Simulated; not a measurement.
## Computed properties of YHg

```xyz
2
Lattice="3.6820 0.0000 0.0000 0.0000 3.6820 0.0000 0.0000 0.0000 3.6820" Properties=species:S:1:pos:R:3 pbc="T T T"
Y     1.8410    1.8410    1.8410
Hg    0.0000    0.0000    0.0000
```

Atom numbers follow the list: Y1, Hg2.

Conventional cell: a = 3.682 Å, b = 3.682 Å, c = 3.682 Å, α = 90.00°, β = 90.00°, γ = 90.00°. Y (atom 1) is surrounded by 8 Hg at 3.19 Å. Hg (atom 2) is surrounded by 8 Y at 3.19 Å.

The cell is COD entry 1523310, as deposited and not checked against the literature; nothing was relaxed.

Spin polarisation is left out, and whether a magnetic state lies lower isn't shown here.

Spin–orbit coupling is left out, though it moves levels of the heavy atoms by tenths of an eV or more.

All numbers are computed: DFT, PBE, all-electron LAPW, scalar-relativistic; DFT, PBE, PAW with the program's default frozen-core files, scalar-relativistic.

For LAPW: a Γ-centred 11×11×11 k mesh, Fermi–Dirac smearing of 0.08 eV, basis error target 0.25 meV/atom, no spin polarisation. PAW takes a cutoff of 420 eV at this cell. The runs share mesh, smearing and spin set-up. Values come from LAPW unless marked.

```yaml
Band_gap: "none: with an odd electron count and no spin polarisation the bands can't all be full, a metal in this set-up (spin order or a larger cell could open a gap)"
Density_of_states_at_the_Fermi_level_0.2_eV_bin: 1.85 states/eV per cell
Volume_per_atom: 24.96 Å³
```

Question: Pressure at this cell: what does the calculation give?

Answer: 2.56 GPa.

Question: Predict this quantity. Bader charges (from the PAW run).

Answer: Y1 +1.50, Hg2 -1.50 e.

Question: Give the computed value. Löwdin charges (with 0.53 e of the cell spilling out of the atomic basis, so their sizes and signs hang on that basis).

Answer: Y1 -0.38, Hg2 0.91 e.

Run times: of two timed runs behind this (inputs of 2 atoms), the shorter took 15 s of wall time and the longer 38 s, on one thread (processor not recorded). Launch command: `dft run input.yaml --threads 1 --pin off --max-ram 2048MiB --backend cpu --events-out ev --progress --plain --runs-dir out`. The program was a development build.
